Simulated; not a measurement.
# Mg: stress in a strained cell

Aim: deform Mg (x and y strained by -3 %, z held) and compute stress, forces and field gradients with LAPW, PAW and all-electron datasets made for the crystal.

Program: an electronic-structure code. Level of theory: DFT PBE, scalar-relativistic. These are calculated values, not measurements.

## Step 1: The system as given

The structure is hexagonal, space group P6_3/mmc (No. 194). Conventional cell: a = 3.209 Å, b = 3.209 Å, c = 5.210 Å, α = 90.00°, β = 90.00°, γ = 120.00°. Mg (site symmetry -6m2) has 12 Mg at 3.20 to 3.21 Å as nearest neighbours.

Structure file:

```cif
data_structure
_symmetry_space_group_name_H-M 'P6_3/mmc'
_symmetry_Int_Tables_number 194
_cell_length_a 3.2093
_cell_length_b 3.2093
_cell_length_c 5.2103
_cell_angle_alpha 90.000
_cell_angle_beta 90.000
_cell_angle_gamma 120.000
_cell_volume 46.47
loop_
_atom_site_label
_atom_site_type_symbol
_atom_site_symmetry_multiplicity
_atom_site_Wyckoff_symbol
_atom_site_fract_x
_atom_site_fract_y
_atom_site_fract_z
_atom_site_occupancy
Mg1 Mg 2 c 0.33333 0.66667 0.25000 1
```

The file gives the conventional cell by its symmetry; the runs use the cell typed in the input.

Atoms are numbered in the order of the input: Mg1, Mg2.

## Step 2: After the deformation

Space group P6_3/mmc before, P6_3/mmc after.

## Step 3: LAPW, all electrons

Input file input.yaml:

```yaml
crystal:
  lattice:
    - [3.1129933865, 0.0, 0.0]
    - [-1.5564966932, 2.6959313546, 0.0]
    - [0.0, 0.0, 5.21033]
  atoms:
    - { symbol: Mg, position: [0.3333333333, 0.6666666667, 0.25] }
    - { symbol: Mg, position: [0.6666666667, 0.3333333333, 0.75] }
kpoints:
  mp_grid: { grid: [12, 12, 7] }
scf:
  occupations: { method: fermi_dirac, width: 0.08 }
hamiltonian:
  xc: pbe
  pseudopotentials: { kind: all_electron, lapw: { basis_error: 0.0005 } }
output:
  forces: true
  stress: true
  eigenvalues: true
```

## Step 4: Frozen-core PAW

Edit input.yaml of step 3 so:

```diff
@@ -14,3 +14,3 @@
   xc: pbe
-  pseudopotentials: { kind: all_electron, lapw: { basis_error: 0.0005 } }
+  pseudopotentials: { kind: paw }
 output:
@@ -19 +19,2 @@
   eigenvalues: true
+  efg: { contact_densities: true }
```

## Step 5: Datasets made for this crystal

Edit input.yaml of step 4 so:

```diff
@@ -14,3 +14,3 @@
   xc: pbe
-  pseudopotentials: { kind: paw }
+  pseudopotentials: { kind: all_electron, datasets: crystal }
 output:
```

(Steps that only read results are left out.)

**Question.** What will these runs give? Wanted: pressure; largest shear or deviatoric stress.

**Answer**, as computed:

| quantity | value |
| --- | --- |
| pressure | LAPW 1.96, PAW 1.98, crystal datasets 1.95 GPa |
| largest shear or deviatoric stress (LAPW) | 1.87 GPa |

**Reading.** The largest part of the stress beyond the pressure is 1.87 GPa in size, in the zz component; the atoms are carried along and not relaxed. No run of the undeformed cell stands beside it, so the pressure holds what the given cell had before the change. PAW: stress within 0.03 GPa of LAPW. Crystal datasets: stress within 0.01 GPa of LAPW.

**Sources of the measured values.**

Magnesium, hexagonal close-packed (P6₃/mmc)

Q: What is the spacing of the hexagonal planes?
A: STEM fringes in the Mg layers of a Mg/Co multilayer give c/2 = 0.26 ± 0.01 nm, matching bulk Mg [3]. This agrees with the hexagonal close-packed structure but is too coarse to test a computed c.

Q: How stiff is it?
A: Nanoindentation of a diamond-polished polycrystal gives a Young modulus of 38 ± 2 GPa [2], below the usual 45 GPa or so.

Q: How well does it conduct?
A: At room temperature, a film on glass has a resistivity of 5.69 ± 0.06 μΩ cm, above the usual 4.4 μΩ cm or so, probably because of surface oxide or impurities [1]. Phonons and defects supply all of this, so a static, perfect crystal would show none.

Q: What do core-level spectra show?
A: XPS of an argon-sputtered film puts Mg 2p at 48.7 eV [6], a doubtful value about 1 eV below the usual one. In ball-milled Mg(B₃H₈)₂–MgH₂, a small, broad X-ray absorption peak near 1300 eV is assigned to metallic Mg at the surface [5].

Q: How does its deposition compare with sodium's?
A: In tetrahydrofuran, cyclic voltammetry places Mg deposition 0.57 V above that of Na [4], which is not a difference of standard potentials.

Sources

[1] "The highly tunable Mg-Ni-H switchable mirror system" (2005, arXiv:cond-mat/0503147)
[2] "Enhancing Magnesium Bioactivity for Biomedical Applications: Effects of Laser Texturing and Sandblasting on Surface Properties" (2024, doi:10.3390/ma17204978)
[3] "Investigation of the thermal stability of Mg/Co periodic multilayers for EUV applications" (2011, arXiv:1112.1292)
[4] "Magnesium-Sodium Hybrid Battery With High Voltage, Capacity and Cyclability" (2018, doi:10.3389/fchem.2018.00611)
[5] "Thermal Conversion of Unsolvated Mg(B3H8)2 to BH4– in the Presence of MgH2" (2021, doi:10.1021/acsaem.1c00159)
[6] "Destabilized Passivation Layer on Magnesium-Based Intermetallics as Potential Anode Active Materials for Magnesium Ion Batteries" (2019, doi:10.3389/fchem.2019.00007)

Time and hardware: 3 timed runs behind this (inputs of 2 atoms) needed 2 to 4 s of wall time each, on one thread (processor not recorded). The program was a development build.
